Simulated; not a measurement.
Input and command of a calculation (plane waves; scalar-relativistic PAW potentials unless the input names others):

```yaml
crystal:
  lattice:
    - [0.0, 2.1406881602, 2.1406881602]
    - [2.1406881602, 0.0, 2.1406881602]
    - [2.1406881602, 2.1406881602, 0.0]
  atoms:
    - { symbol: Ti, position: [0.0, 0.0, 0.0] }
    - { symbol: O, position: [0.5, 0.5, 0.5] }
basis:
  ecutwfc: 420
kpoints:
  mp_grid: { grid: [16, 16, 16] }
hamiltonian:
  xc: b3-lyp
scf:
  occupations: { method: gaussian, width: 0.1 }
  max_iter: 60
output:
  forces: true
  eigenvalues: true
  stress: true
```

```bash
dft run input.yaml --threads 1 --pin off --max-ram 2560MiB --backend cpu --events-out ev --progress --plain --runs-dir out
```

Problem. What will the program do with this input?

Solution. The program refuses it, because of an unknown functional (hamiltonian.xc: "pbe" → "b3-lyp"; the functional meant is spelt b3lyp). With the sound run's settings it is accepted.

Abridged log:
```
Error: YAML parse error: error: line 14 column 7: hamiltonian.xc: unknown variant `b3-lyp`, expected one of `lda`, `lda-pw`, `pw92`, `pbe`, `pbesol`, `rpbe`, `revpbe`, `blyp`, `pbe0`, `revpbe0`, `b3lyp`, `b3lyp5`, `hse06`, `wpbeh`, `hiss`, `lc_wpbe`, `cam_b3lyp`, `hf`, `r2scan`, `r2scanh`, `r2scan0`, `r2scan50`
  --> <input>:14:7
   |
12 |   mp_grid: { grid: [16, 16, 16] }
13 | hamiltonian:
14 |   xc: b3-lyp
   |       ^ hamiltonian.xc: unknown variant `b3-lyp`, expected one of `lda`, `lda-pw`, `pw92`, `pbe`, `pbesol`, `rpbe`, `revpbe`, `blyp`, `pbe0`, `revpbe0`, `b3lyp`, `b3lyp5`, `hse06`, `wpbeh`, `hiss`, `lc_wpbe`, `cam_b3lyp`, `hf`, `r2scan`, `r2scanh`, `r2scan0`, `r2scan50`
15 | scf:
16 |   occupations: { method: gaussian, width: 0.1 }
   |
```